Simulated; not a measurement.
## Sn: one input, then a changed one

The cell is the one relaxed in the Materials Project (mp-1056308), not relaxed further here; entries there can be hypothetical. The listed cell was then made from it by scaling, straining or moving an atom.

First run: DFT, LDA, PAW with the program's default frozen-core files, scalar-relativistic.

Command: `dft run input.yaml --threads 1 --pin off --max-ram 2048MiB --backend cpu --events-out ev --progress --plain --runs-dir out` The run took 3.1 s on 1 thread of Intel(R) Xeon(R) 6975P-C (Granite Rapids), with other jobs on the host, peak memory 0.46 GiB.

```yaml
crystal:
  lattice:
    - [-1.6569893071, 1.9150981989, 2.0652062125]
    - [1.6569893071, -1.9150981989, 2.0652062125]
    - [1.6569893071, 1.9150981989, -2.0652062125]
  atoms:
    - { symbol: Sn, position: [0.0, 0.0, 0.0] }
kpoints:
  mp_grid: { grid: [13, 13, 13] }
scf:
  occupations: { method: fermi_dirac, width: 0.08 }
hamiltonian:
  xc: lda
  pseudopotentials: { kind: paw }
output:
  forces: true
  stress: true
  eigenvalues: true
  efg: { contact_densities: true }
```

Result: converged; pressure -1.02 GPa; no gap on the k mesh; 6 SCF iterations.

No spin–orbit coupling, which matters for the heavy atoms here.

The input is then changed:

```diff
@@ -10,4 +10,5 @@
 scf:
   occupations: { method: fermi_dirac, width: 0.08 }
+  convergence: { dr2_threshold: 0.0001 }
 hamiltonian:
   xc: lda
@@ -18,3 +19,9 @@
   eigenvalues: true
   efg: { contact_densities: true }
+  write_density: true
+  write_potential: true
+  elf: true
+  volumetric_format: npy
+basis:
+  ecutwfc: "500 eV"
```

**Question.** Predict the outcome of the changed run.

**Answer.** It converged; energy at zero smearing -0.7 meV/atom from the first run; pressure -1.03 GPa; no gap on the k mesh; 6 SCF iterations.

The results part of its log:

```
SCF 1 converged in 6 iterations: F = -5879.495406 eV  dr2 = 5.84e-10
  greatest PAW one-centre occupation: 0.992 electrons in one spin orbital (limit 2), on the Sn atom at site 0 (counted from 0), in its partial waves of l = 2
SCF converged after 6 iterations
Free energy (F): -5879.495406 eV
Harris-Foulkes:  -5879.495406 eV  (|F-HF|=7.91e-10)
Internal energy: -5879.483829 eV  (E = F + TS)
E sigma→0 (E₀):  -5879.489618 eV
Entropy (-TS):   -0.011577 eV (-11.577 meV/atom)
Fermi energy:    11.104797 eV
--- Per-component energies (eV) ---
  E_band       = -77.548257
  E_kinetic    = 187.762313
  E_local      = -806.629783  (includes V_loc(G=0)·N_el)
  E_nonlocal   = -28.346317
  E_hartree    = 510.740051
  E_xc         = -379.729123
  E_vxc        = -99.370590  (∫ρ·V_xc dr)
  E_paw        = -3993.206057  (= ΣΔE_a)
  E_vpaw       = -352.444952  (= ΣTr[D̂ρ^β])
  E_aug_tail   = -0.000000  (compensation charges beyond the density's cutoff)
  E_ewald      = -1370.499810
  E_core_change = 0.424898  (= ΣΔE_core)
  E_smearing   = -0.011577  (= −TS)
  E_closure    = 0.000000  (closes the sum)
  Σ components = -5879.495406   (vs F -5879.495406, Δ=0.00e0)
--- Forces (eV/Å), atoms counted from 1 ---
  atom   1  Sn     0.00000000     0.00000000     0.00000000
  max |Σ_I F_I| component: 0.00e0 eV/Å
--- Stress (GPa, compression-positive) ---
       -0.459728       0.000000       0.000000
        0.000000      -0.829784       0.000000
        0.000000       0.000000      -1.792914
  P = ⅓ Tr σ = -1.0275 GPa (-10.275 kbar)
--- PAW observables at the nuclei: V_zz in 10²¹ V/m², potentials from the cell's mean, atoms counted from 1 ---
  atom   1  Sn V_zz =    +1.461819   η = 0.5969   by run symmetry: allowed
            electrostatic potential = -8174.895789 V   contact ρ = 1231513.448375 e/Å³
--- Band table (eV; the first three rows and the last of 343) ---
  k-point 0: bands = ["-10.4349", "-10.3671", "-10.3479", "-10.3369", "-10.2218", "-0.3480", "18.1141", "18.2562", "20.4038", "21.8692", "23.0400"]
  k-point 1: bands = ["-10.4288", "-10.3639", "-10.3481", "-10.3296", "-10.2248", "-0.1998", "17.6875", "17.7102", "19.5285", "21.9107", "22.8147"]
  k-point 2: bands = ["-10.4249", "-10.3517", "-10.3419", "-10.3077", "-10.2321", "0.2458", "16.5095", "16.6689", "17.7043", "20.7853", "21.1400"]
  k-point 342: bands = ["-10.4611", "-10.4057", "-10.1997", "-10.1866", "-10.1578", "7.6897", "8.9835", "10.2130", "12.4303", "14.4492", "18.0758"]
```
